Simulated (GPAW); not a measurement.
# NdN (Fm-3m) in GPAW: convergence with k mesh

Aim: find how far k mesh must go before the results for NdN settle, at r2SCAN. This setting moves, with any that are tied to it; all else stays.

Program: GPAW 26.7.0. These are calculated values, not measurements. Logs are shortened: lines on timing, memory, paths and dates and some standing lists are left out, and cuts for length are marked. The log counts tension as positive stress, the text compression.

**1. The crystal as given**

It takes space group Fm-3m (No. 225, cubic). Conventional cell: a = 5.132 Å, b = 5.132 Å, c = 5.132 Å, α = 90.00°, β = 90.00°, γ = 90.00°. Around Nd (site symmetry m-3m) lie 6 N at 2.57 Å. N (site symmetry m-3m) is surrounded by 6 Nd at 2.57 Å.

**2. With k mesh 2 × 2 × 2**

File run.py:

```python
from ase.dft.bandgap import bandgap
from ase.io import read, write
from ase.units import GPa
from gpaw import GPAW, PW

atoms = read('NdN.xyz')
atoms.set_initial_magnetic_moments([3.0, 0.0])

calc = GPAW(mode=PW(800),
            xc='MGGA_X_R2SCAN+MGGA_C_R2SCAN',
            kpts={'size': (2, 2, 2), 'gamma': True},
            occupations={'name': 'fermi-dirac', 'width': 0.05},
            nbands=22,
            convergence={'density': 1e-05, 'energy': 1e-05},
            maxiter=100,
            txt='gpaw.txt')
atoms.calc = calc
energy = atoms.get_potential_energy()
forces = atoms.get_forces()
stress = atoms.get_stress()
calc.write('gs.gpw')
write('result.traj', atoms)
print(f'Energy: {energy:.6f} eV')
print('Forces (eV/A):')
print(forces.round(4))
print('Stress (GPa):', (stress / GPa).round(3))
print('Moments:', calc.get_magnetic_moments().round(3))
print('Fermi level:', round(calc.get_fermi_level(), 4), 'eV')
print(f'Gap: {bandgap(calc)[0]:.4f} eV, direct: {bandgap(calc, direct=True)[0]:.4f} eV')
```

File NdN.xyz:

```xyz
2
Lattice="0.0000000000 2.5660000000 2.5660000000 2.5660000000 0.0000000000 2.5660000000 2.5660000000 2.5660000000 0.0000000000" Properties=species:S:1:pos:R:3 pbc="T T T"
Nd     2.5660000000      2.5660000000      2.5660000000
N      0.0000000000      0.0000000000      0.0000000000
```

Potentials or basis: GPAW PAW data sets (gpaw-data 1.2.1), pw.

Started as:

```bash
$ OMP_NUM_THREADS=1 python run.py
```

Run time: 49 s. Hardware: 1 thread of Arm Neoverse V1, shared host; peak memory 0.95 GiB.

Results:

| Item | Value |
| --- | --- |
| Free energy | -31.2398 eV |
| Pressure | -11.5 GPa |
| Band gap on the k mesh | none (metal or under the smearing width) |
| Net moment | 3.00 μB per cell |
| Site moments | Nd +2.96; N -0.20 μB |

**3. With k mesh 3 × 3 × 3**

Changes to run.py since step 2:

```diff
@@ -10,3 +10,3 @@
             xc='MGGA_X_R2SCAN+MGGA_C_R2SCAN',
-            kpts={'size': (2, 2, 2), 'gamma': True},
+            kpts={'size': (3, 3, 3), 'gamma': True},
             occupations={'name': 'fermi-dirac', 'width': 0.05},
```

NdN.xyz is that of step 2.

Potentials or basis: GPAW PAW data sets (gpaw-data 1.2.1), pw.

Started as:

```bash
$ OMP_NUM_THREADS=1 python run.py
```

Run time: 43 s. Hardware: 1 thread of Arm Neoverse V1, shared host; peak memory 0.95 GiB.

Results:

* Free energy: -31.2268 eV
* Pressure: -5.2 GPa
* Band gap on the k mesh: none (metal or under the smearing width)
* Net moment: 3.00 μB per cell
* Site moments: Nd +2.98; N -0.12 μB

**4. With k mesh 4 × 4 × 4**

Changes to run.py since step 3:

```diff
@@ -10,3 +10,3 @@
             xc='MGGA_X_R2SCAN+MGGA_C_R2SCAN',
-            kpts={'size': (3, 3, 3), 'gamma': True},
+            kpts={'size': (4, 4, 4), 'gamma': True},
             occupations={'name': 'fermi-dirac', 'width': 0.05},
```

NdN.xyz is that of step 3.

Started as:

```bash
$ OMP_NUM_THREADS=1 python run.py
```

Run time: 83 s. Hardware: 1 thread of Arm Neoverse V1, shared host; peak memory 0.96 GiB.

What came out:

* Free energy: -31.2719 eV
* Pressure: -5.8 GPa
* Band gap on the k mesh: none (metal or under the smearing width)
* Net moment: 3.00 μB per cell
* Site moments: Nd +2.97; N -0.12 μB

**5. With k mesh 5 × 5 × 5**

Changes to run.py since step 4:

```diff
@@ -10,3 +10,3 @@
             xc='MGGA_X_R2SCAN+MGGA_C_R2SCAN',
-            kpts={'size': (4, 4, 4), 'gamma': True},
+            kpts={'size': (5, 5, 5), 'gamma': True},
             occupations={'name': 'fermi-dirac', 'width': 0.05},
```

NdN.xyz is that of step 4.

Started as:

```bash
$ OMP_NUM_THREADS=1 python run.py
```

Run time: 82 s. Hardware: 1 thread of Arm Neoverse V1, shared host; peak memory 0.96 GiB.

Results (log left out):

| Quantity | Value |
| --- | --- |
| Free energy | -31.2696 eV |
| Pressure | -5.9 GPa |
| Band gap on the k mesh | none (metal or under the smearing width) |
| Net moment | 3.00 μB per cell |
| Site moments | Nd +2.96; N -0.12 μB |

**6. With k mesh 6 × 6 × 6**

Changes to run.py since step 5:

```diff
@@ -10,3 +10,3 @@
             xc='MGGA_X_R2SCAN+MGGA_C_R2SCAN',
-            kpts={'size': (5, 5, 5), 'gamma': True},
+            kpts={'size': (6, 6, 6), 'gamma': True},
             occupations={'name': 'fermi-dirac', 'width': 0.05},
```

NdN.xyz is that of step 5.

Potentials or basis: GPAW PAW data sets (gpaw-data 1.2.1), pw.

Started as:

```bash
$ OMP_NUM_THREADS=1 python run.py
```

It took 2.1 min on 1 thread of Arm Neoverse V1, shared host; peak memory 0.97 GiB.

The run converged. Its results:

| Property | Result |
| --- | --- |
| Free energy | -31.2713 eV |
| Pressure | -5.8 GPa |
| Band gap on the k mesh | none (metal or under the smearing width) |
| Net moment | 3.00 μB per cell |
| Site moments | Nd +2.97; N -0.11 μB |

**7. With k mesh 7 × 7 × 7**

Changes to run.py since step 6:

```diff
@@ -10,3 +10,3 @@
             xc='MGGA_X_R2SCAN+MGGA_C_R2SCAN',
-            kpts={'size': (6, 6, 6), 'gamma': True},
+            kpts={'size': (7, 7, 7), 'gamma': True},
             occupations={'name': 'fermi-dirac', 'width': 0.05},
```

NdN.xyz is that of step 6.

Started as:

```bash
$ OMP_NUM_THREADS=1 python run.py
```

Wall time 2.6 min (1 thread of Arm Neoverse V1, shared host); peak memory 0.98 GiB.

The run converged. Its results:

```yaml
Free_energy: -31.2719 eV
Pressure: -5.8 GPa
Band_gap_on_the_k_mesh: none (metal or under the smearing width)
Net_moment: 3.00 μB per cell
Site_moments: Nd +2.97; N -0.11 μB
```

**8. With k mesh 8 × 8 × 8**

Changes to run.py since step 7:

```diff
@@ -10,3 +10,3 @@
             xc='MGGA_X_R2SCAN+MGGA_C_R2SCAN',
-            kpts={'size': (7, 7, 7), 'gamma': True},
+            kpts={'size': (8, 8, 8), 'gamma': True},
             occupations={'name': 'fermi-dirac', 'width': 0.05},
```

NdN.xyz is that of step 7.

Started as:

```bash
$ OMP_NUM_THREADS=1 python run.py
```

It took 3.4 min on 1 thread of Arm Neoverse V1, shared host; peak memory 0.99 GiB.

It converged, with:

* Free energy: -31.2715 eV
* Pressure: -5.8 GPa
* Band gap on the k mesh: none (metal or under the smearing width)
* Net moment: 3.00 μB per cell
* Site moments: Nd +2.97; N -0.11 μB

**9. With k mesh 10 × 10 × 10**

Changes to run.py since step 8:

```diff
@@ -10,3 +10,3 @@
             xc='MGGA_X_R2SCAN+MGGA_C_R2SCAN',
-            kpts={'size': (8, 8, 8), 'gamma': True},
+            kpts={'size': (10, 10, 10), 'gamma': True},
             occupations={'name': 'fermi-dirac', 'width': 0.05},
```

NdN.xyz is that of step 8.

Potentials or basis: GPAW PAW data sets (gpaw-data 1.2.1), pw.

Started as:

```bash
$ OMP_NUM_THREADS=1 python run.py
```

gpaw.txt:

```text
__  _  _
 | _ |_)|_||  |
 |__||  | ||/\| - 26.7.0

Input parameters:
  mode=PW(ecut=800.0),
  convergence={'density': 1e-05, 'energy': 1e-05},
  kpts=MonkhorstPack(size=(10, 10, 10), gamma=True),
  maxiter=100,
  nbands=22,
  occupations=Occupations(name='fermi-dirac', width=0.05),
  xc=XC(name='MGGA_X_R2SCAN+MGGA_C_R2SCAN')

Diagonalizing LCAO Hamiltonian
Converting LCAO to pw mode

               Nd

       N

Atoms  # Å, Bohr magnetons
|   | symbol |        x |        y |        z |    initial magnetic moments |
|---|--------|----------|----------|----------|-----------------------------|
| 0 |     Nd | 2.566000 | 2.566000 | 2.566000 | ( 0.0000,  0.0000,  3.0000) |
| 1 |      N | 0.000000 | 0.000000 | 0.000000 | ( 0.0000,  0.0000,  0.0000) |

Unit cell  # Å
| periodic |        x |        y |        z |  lengths |    angles |
|----------|----------|----------|----------|----------|-----------|
|      yes | 0.000000 | 2.566000 | 2.566000 | 3.628872 | 60.000000 |
|      yes | 2.566000 | 0.000000 | 2.566000 | 3.628872 | 60.000000 |
|      yes | 2.566000 | 2.566000 | 0.000000 | 3.628872 | 60.000000 |

Number of symmetries: 48
Symmetry operations  # r_c * U_cc + t_c -> r_c
|    | kind |            matrix            |
|----|------|------------------------------|
|  0 |  σ   |  1, 0, 0,  1, 0,-1,  1,-1, 0 |
|  1 |  C2  |  1, 0, 0,  1,-1, 0,  1, 0,-1 |
|  2 |  E   |  1, 0, 0,  0, 1, 0,  0, 0, 1 |
|  3 |  σ   |  1, 0, 0,  0, 0, 1,  0, 1, 0 |
|  4 |  C4  |  1, 0,-1,  1, 0, 0,  1,-1, 0 |
|  5 |  S6  |  1, 0,-1,  1,-1, 0,  1, 0, 0 |
|  6 |  σ   |  1, 0,-1,  0, 1,-1,  0, 0,-1 |
|  7 |  C3  |  1, 0,-1,  0, 0,-1,  0, 1,-1 |
|  8 |  S6  |  1,-1, 0,  1, 0, 0,  1, 0,-1 |
|  9 |  C4  |  1,-1, 0,  1, 0,-1,  1, 0, 0 |
| 10 |  C3  |  1,-1, 0,  0,-1, 1,  0,-1, 0 |
| 11 |  σ   |  1,-1, 0,  0,-1, 0,  0,-1, 1 |
| 12 |  σ   |  0, 1, 0,  1, 0, 0,  0, 0, 1 |
| 13 |  C4  |  0, 1, 0,  0, 1,-1, -1, 1, 0 |
| 14 |  C3  |  0, 1, 0,  0, 0, 1,  1, 0, 0 |
| 15 |  S6  |  0, 1, 0, -1, 1, 0,  0, 1,-1 |
| 16 |  C2  |  0, 1,-1,  1, 0,-1,  0, 0,-1 |
| 17 |  σ   |  0, 1,-1,  0, 1, 0, -1, 1, 0 |
| 18 |  S4  |  0, 1,-1,  0, 0,-1,  1, 0,-1 |
| 19 |  C4  |  0, 1,-1, -1, 1, 0,  0, 1, 0 |
| 20 |  C3  |  0, 0, 1,  1, 0, 0,  0, 1, 0 |
| 21 |  σ   |  0, 0, 1,  0, 1, 0,  1, 0, 0 |
| 22 |  S6  |  0, 0, 1,  0,-1, 1, -1, 0, 1 |
| 23 |  C4  |  0, 0, 1, -1, 0, 1,  0,-1, 1 |
| 24 |  S4  |  0, 0,-1,  1, 0,-1,  0, 1,-1 |
| 25 |  C3  |  0, 0,-1,  0, 1,-1,  1, 0,-1 |
| 26 |  C2  |  0, 0,-1,  0,-1, 0, -1, 0, 0 |
| 27 |  S6  |  0, 0,-1, -1, 0, 0,  0,-1, 0 |
| 28 |  S4  |  0,-1, 1,  1,-1, 0,  0,-1, 0 |
| 29 |  C4  |  0,-1, 1,  0, 0, 1, -1, 0, 1 |
| 30 |  C2  |  0,-1, 1,  0,-1, 0,  1,-1, 0 |
| 31 |  σ   |  0,-1, 1, -1, 0, 1,  0, 0, 1 |
| 32 |  C3  |  0,-1, 0,  1,-1, 0,  0,-1, 1 |
| 33 |  S6  |  0,-1, 0,  0, 0,-1, -1, 0, 0 |
| 34 |  S4  |  0,-1, 0,  0,-1, 1,  1,-1, 0 |
| 35 |  C2  |  0,-1, 0, -1, 0, 0,  0, 0,-1 |
| 36 |  C2  | -1, 1, 0,  0, 1, 0,  0, 1,-1 |
| 37 |  S6  | -1, 1, 0,  0, 1,-1,  0, 1, 0 |
| 38 |  S4  | -1, 1, 0, -1, 0, 1, -1, 0, 0 |
| 39 |  C3  | -1, 1, 0, -1, 0, 0, -1, 0, 1 |
| 40 |  S6  | -1, 0, 1,  0, 0, 1,  0,-1, 1 |
| 41 |  C2  | -1, 0, 1,  0,-1, 1,  0, 0, 1 |
| 42 |  C3  | -1, 0, 1, -1, 1, 0, -1, 0, 0 |
| 43 |  S4  | -1, 0, 1, -1, 0, 0, -1, 1, 0 |
[... 94 lines left out ...]
    |------|--------|-------------|----------|
    |   2s |  2.000 |     -18.583 |    0.603 |
    |   2p |  3.000 |      -7.089 |    0.529 |
    |    s |        |       8.629 |    0.603 |
    |    p |        |      20.123 |    0.529 |
    |    d |        |       0.000 |    0.577 |

    Using partial waves for N as LCAO basis

Reference energy: -263362.616031  # eV

eigensolver:
  PPCG
  Converge bands: occupied
  niter=2

density mixing:
  MSR1-Mixer
  Pratt-step length: 0.05
  Maximum mixing coefficient: 0.75
  Old densities: 10
  SVD Regularization: 0.005
  Good broyden scale: 1.0
  Trust region scale: 1.0
  Backstep threshold: 4.0
  History deletion threshold: 6.0
  Fourier metric: weight=20.0, sigma=0.015

occupation numbers:
  Fermi-Dirac:
    width: 0.0500  # eV

poisson solver:
  ecut: 6400.0  # eV

xc functional:
  name: MGGA_X_R2SCAN+MGGA_C_R2SCAN with 2 nearest neighbor stencil

convergence criteria:
- Maximum integral of absolute [dens]ity change: 1e-05 electrons / valence electron
- Maximum [total energy] change in last 3 cyles: 1e-05 eV / valence electron
- Maximum integral of absolute [eigenst]ate change: 4e-08 eV^2 / valence electron
maximum number of iterations: 100

SCF iterations
|iter     | |      energy | eigst |  dens |  magmom |
|---------|-|-------------|-------|-------|---------|
|iter:   1| |  -53.784775 | -0.07 |       |  +3.0060|
|iter:   2| |  -36.127771 | -0.80 | -0.32 |  +2.8736|
|iter:   3| |  -30.779815 | -0.31 | -0.52 |  +2.6903|
|iter:   4| |  -30.948617 | -1.92 | -0.89 |  +2.7218|
|iter:   5| |  -31.176046 | -1.40 | -1.15 |  +2.9510|
|iter:   6| |  -31.154856 | -2.33 | -1.45 |  +2.9226|
|iter:   7| |  -31.187793 | -3.45 | -1.78 |  +2.9455|
|iter:   8| |  -31.246222 | -2.52 | -1.99 |  +3.0155|
|iter:   9| |  -31.245864 | -4.19 | -2.30 |  +3.0118|
|iter:  10| |  -31.246178 | -4.55 | -2.85 |  +3.0037|
|iter:  11| |  -31.246228 | -5.28 | -3.26 |  +3.0007|
|iter:  12| |  -31.246208c| -6.98 | -3.90 |  +2.9998|
|iter:  13| |  -31.246225c| -7.08 | -4.02 |  +2.9997|
|iter:  14| |  -31.246215c| -7.70c| -4.50 |  +2.9998|
|iter:  15| |  -31.246223c| -8.23c| -4.89 |  +2.9999|
|iter:  16| |  -31.246222c| -7.89c| -5.36c|  +2.9999|

Converged in 16 steps
Energy contributions relative to reference atoms: (reference = -263362.616031)

Energy contributions:
  Kinetic:         -61.036861
  Coulomb:          50.723704
  Zero:              1.735642
  External:          0.000000
  Xc:              -22.643148
  Entropy:          -0.051118
  Spinorbit:         0.000000
  ----------------------------
  Free energy:     -31.271781
  Extrapolated:    -31.246222

dipole moment: (-12.775406, -12.775406, -12.775406)  # |e|*Ang

Total magnetic moment: (0.000000, 0.000000, 2.999901)

Local magnetic moments
|        x |        y |         z |
|----------|----------|-----------|
| 0.000000 | 0.000000 |  2.966313 |  # Nd   0
| 0.000000 | 0.000000 | -0.113670 |  # N    1

Fermi level: 10.736
Eigenvalues  # (at kpt = [0.000, 0.000, 0.000])
| band index |      eig [eV] | occ [0-1] |      eig [eV] | occ [0-1] |
|------------|---------------|-----------|---------------|-----------|
|          0 |       -27.577 |     1.000 |       -25.894 |     1.000 |
|          1 |        -7.530 |     1.000 |        -6.255 |     1.000 |
|          2 |        -7.530 |     1.000 |        -6.255 |     1.000 |
|          3 |        -7.530 |     1.000 |        -6.255 |     1.000 |
|          4 |        -2.886 |     1.000 |        -3.193 |     1.000 |
|          5 |         9.146 |     1.000 |         9.363 |     1.000 |
[... 8 lines left out ...]
|         14 |        12.299 |     0.000 |        13.964 |     0.000 |
|         15 |        13.161 |     0.000 |        13.979 |     0.000 |
|        ... |               |           |               |           |
|         21 |        21.566 |     0.000 |        22.543 |     0.000 |

No gap
No difference between direct/indirect transitions

Forces  # eV/Ang
|       x |        y |        z |
|---------|----------|----------|
| 0.00000 | -0.00000 | -0.00000 |  # Nd   0
| 0.00000 | -0.00000 | -0.00000 |  # N    1

Stress tensor  # eV/Ang^3
|        x |        y |        z |
|----------|----------|----------|
| 0.036378 | 0.000000 | 0.000000 |
| 0.000000 | 0.036378 | 0.000000 |
| 0.000000 | 0.000000 | 0.036378 |

# Writing to gs.gpw (mode='')
```

stdout:

```text
Energy: -31.246222 eV
Forces (eV/A):
[[ 0. -0. -0.]
 [ 0. -0. -0.]]
Stress (GPa): [5.828 5.828 5.828 0.    0.    0.   ]
Moments: [ 2.966 -0.114]
Fermi level: 10.7362 eV
Gap: 0.0000 eV, direct: 0.0000 eV
```

Wall time 6.1 min (1 thread of Arm Neoverse V1, shared host); peak memory 1 GiB.

Results:

```
Free energy            : -31.2718 eV
Pressure               : -5.8 GPa
Band gap on the k mesh : none (metal or under the smearing width)
Net moment             : 3.00 μB per cell
Site moments           : Nd +2.97; N -0.11 μB
```

**10. The series at a glance**

```
      k mesh  energy less the tightest run, at zero smearing (meV/atom)  pressure (GPa)  largest site moment (μB)  SCF cycles  CPU time (s)  peak memory (GiB)
   2 × 2 × 2                                                      15.15          -11.48                      2.96          21            49               0.95
   3 × 3 × 3                                                      22.45           -5.23                      2.98          15            43               0.95
   4 × 4 × 4                                                      -0.24           -5.83                      2.97          18            83               0.96
   5 × 5 × 5                                                       1.28           -5.94                      2.96          15            82               0.96
   6 × 6 × 6                                                       0.18           -5.77                      2.97          15           120               0.97
   7 × 7 × 7                                                      -0.07           -5.83                      2.97          16           160               0.98
   8 × 8 × 8                                                       0.17           -5.82                      2.97          15           210               0.99
10 × 10 × 10                                                       0.00           -5.83                      2.97          16           360                  1
```

Against the tightest run, the energy stays within 1 meV/atom from 6 × 6 × 6 on; the pressure stays within 0.1 GPa from 6 × 6 × 6 on; the largest site moment stays within 0.02 μB from 2 × 2 × 2 on. Meshes of other sizes hit other points, so gaps and Fermi surfaces needn't settle smoothly. The tightest run that finished is the yardstick and may itself not be fully converged.

Caveats: one-centre terms of the f shell are cut off; the magnetic or orbital state may not be the lowest; the PAW data sets were made with another functional, which shifts forces and pressure a little; spin-orbit coupling is left out, which moves the levels of the heavy elements; without U or exact exchange the f levels are misplaced, which can close gaps and shift moments and volumes.
